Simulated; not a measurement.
Computed properties of ScCuO2 (R-3m)

All numbers come from an electronic-structure code. The values are computed, spin-unpolarised, and not measurements.

Structure: a 4-atom cell of ScCuO2 started from a crystallographic database, at its r2SCAN minimum. Space group R-3m (No. 166), trigonal; conventional cell a = 3.216 Å, c = 17.031 Å, 12.71 Å³ an atom. Sc is surrounded by 6 O at 2.12 Å; Cu is surrounded by 2 O at 1.82 Å; O is surrounded by 1 Cu at 1.82 Å and 3 Sc at 2.12 Å.

```cif
data_structure
_symmetry_space_group_name_H-M 'R-3m:H'
_symmetry_Int_Tables_number 166
_cell_length_a 3.2159
_cell_length_b 3.2159
_cell_length_c 17.0306
_cell_angle_alpha 90.000
_cell_angle_beta 90.000
_cell_angle_gamma 120.000
_cell_volume 152.53
loop_
_atom_site_label
_atom_site_type_symbol
_atom_site_symmetry_multiplicity
_atom_site_Wyckoff_symbol
_atom_site_fract_x
_atom_site_fract_y
_atom_site_fract_z
_atom_site_occupancy
Sc1 Sc 3 b 0.33333 0.66667 0.16667 1
Cu1 Cu 3 a 0.00000 0.00000 0.00000 1
O1 O 6 c 0.00000 0.00000 0.10696 1
```

Relaxed lattice by functional, symmetry kept:
```
functional  k mesh  a (Å)   c (Å)  volume (Å³/atom)
       PBE   8×8×8  3.244  17.147             13.02
    r2SCAN   8×8×8  3.216  17.031             12.71
    PBEsol   8×8×8  3.202  16.932             12.53
       LDA   8×8×8  3.167  16.756             12.13
     HSE06   6×6×6  3.222  17.055             12.78
```

Gaps on the r2SCAN cell, each the least over its mesh and the special points:

| level | k mesh | gap (eV) | kind | edges | least direct gap (eV) |
| --- | --- | --- | --- | --- | --- |
| LDA | 10×10×10 | 2.20 | direct | L | 2.20 |
| PBE | 10×10×10 | 2.23 | direct | L | 2.23 |
| r2SCAN | 10×10×10 | 2.47 | direct | L | 2.47 |
| r2SCANh | 6×6×6 | 3.28 | indirect | H₀–L (0.10) → L | 3.29 |
| HSE06 | 6×6×6 | 3.60 | indirect | H₀–L (0.10) → L | 3.65 |
| DDH-PBE0 | 6×6×6 | 3.61 | indirect | H₀–L (0.10) → L | 3.63 |
| PBE0 | 6×6×6 | 4.33 | indirect | H₀–L (0.10) → L | 4.38 |
| Hartree-Fock | 6×6×6 | 11.98 | indirect | H₀–L (0.10) → L | 12.16 |

PBE: smearing of 0.02 eV; the others have fixed occupations.
Wave cutoffs: 420 eV, 500 eV (r2SCAN, r2SCANh).

The HSE06 gap is indirect, 3.60 eV (H₀–L (0.10 of the way from H₀) to L), below the direct gap of 3.65 eV at L.

r2SCAN covers 18 % of the step from PBE to HSE06, while HSE06 needs about 17 times r2SCAN's cost (on a coarser mesh). Direct and least gap lie within 0.04 eV at some levels, so the kind of gap isn't settled.

On the PBEsol cell (a = 3.202 Å, c = 16.932 Å), with PBEsol: The zone-centre optical frequencies run from 134 to 693 cm⁻¹, none imaginary (the rest of the zone wasn't tested). With the long-range field the highest mode reaches 736 cm⁻¹. The electronic dielectric tensor ε∞ is 6.39 along x and y, 5.58 along z. With the ions relaxed, ε⁰ is 15.9 along x and y, 9.0 along z. Born charges, averaged over directions: Sc +4.04, Cu +0.62, O -2.33 e.

Timing: 15 timed runs behind this took 3.9 s to 5.2 min of wall time each (median 92 s), on 2 threads (processor not recorded). For example: PBE band structure (4 atoms), 3.9 s; r2SCAN single point (4 atoms), 8.8 s; PBEsol relaxation (4 atoms), 13 s; PBEsol phonon run, 2.2 min; PBE0 single point (4 atoms), 2.6 min; HSE06 relaxation (4 atoms), 5.2 min. Launch command: `dft run input.yaml --threads 2 --pin off --max-ram 2211MiB --backend cpu --events-out ev --progress --plain --runs-dir out`. Each time covers all that its run computed. The program was a development build.
